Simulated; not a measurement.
Runs of the program on Te2Mo. The structure is hexagonal, space group P6_3/mmc (No. 194). The conventional cell has a = 3.518 Å, b = 3.518 Å, c = 13.974 Å, α = 90.00°, β = 90.00°, γ = 120.00°. Te (site symmetry 3m) has 3 Mo at 2.72 Å as nearest neighbours. Mo (site symmetry -6m2) is surrounded by 6 Te at 2.72 Å.

| task | level | spin | cell | k mesh | cutoff (eV) | points for each segment of the path | gap on the mesh (eV) | pressure (GPa) | relaxed volume (Å³/atom) | largest force (eV/Å) |
| --- | --- | --- | --- | --- | --- | --- | --- | --- | --- | --- |
| relaxation of cell and atoms | revPBE | off | relaxed | 9 × 9 × 2 | 420 | - | (a) | 0.0 | (b) | - |
| band structure | RPBE | off | as given | 9 × 9 × 2 | 420 | 14 | 0.81 | 4.9 | - | 0.26 |
| band structure | BLYP | off | as given | 9 × 9 × 2 | 420 | 14 | 0.82 | 9.1 | - | 0.46 |
| relaxation of cell and atoms | PBEsol+D3(BJ) | off | relaxed | 9 × 9 × 2 | 420 | - | - | 0.0 | 22.70 | - |
| band structure | r2SCAN | SOC, no magnetisation | as given | 7 × 7 × 2 | 500 | 14 | 0.93 | 2.3 | - | 0.07 |

Alike in all rows: potentials or basis built-in PAW; smearing fermi-dirac 0.05 eV.

Question: Fill in the values left out.

Answer: (a) 1.03; (b) 36.58.

Caveats: the PAW data sets come from PBE, with cores solved anew for the run's functional, which leaves a small shift of forces and pressure; spin-orbit coupling is left out, which moves the levels of the heavy elements (some runs); the k mesh misses the band edges, so the gap on the mesh is wider than the one along the path (some runs); the plane-wave basis is chosen anew once the cell has moved, so the energies of steps on either side of that aren't comparable (some runs); this functional lacks dispersion, which binds the layers, so the pressure and a relaxed spacing across them are unreliable (some runs); the volume moved by over 15 % (some runs); odd divisions of the mesh miss points on the zone boundary, where band edges often lie, so the gap on the mesh can be too wide (some runs).

A k mesh can miss the band edges, and rows without SOC leave out spin-orbit coupling on Mo, Te.

Runs at the PBE level aren't shown here.

Wall-clock times with 6 atoms in the input: RPBE band structure, 39 s; BLYP band structure, 41 s; PBEsol+D3(BJ) cell relaxation, 56 s; revPBE cell relaxation, 5 min; r2SCAN band structure with spin-orbit coupling, 14 min. They ran on 2 threads of Intel Xeon at 2.5 GHz (Skylake/Cascade Lake). Launch command: `dft run input.yaml --threads 2 --pin off --max-ram 5632MiB --backend cpu --events-out ev --progress --plain --runs-dir out`. Each time covers all that its run computed. The hosts were shared with other jobs. The program was a development build.
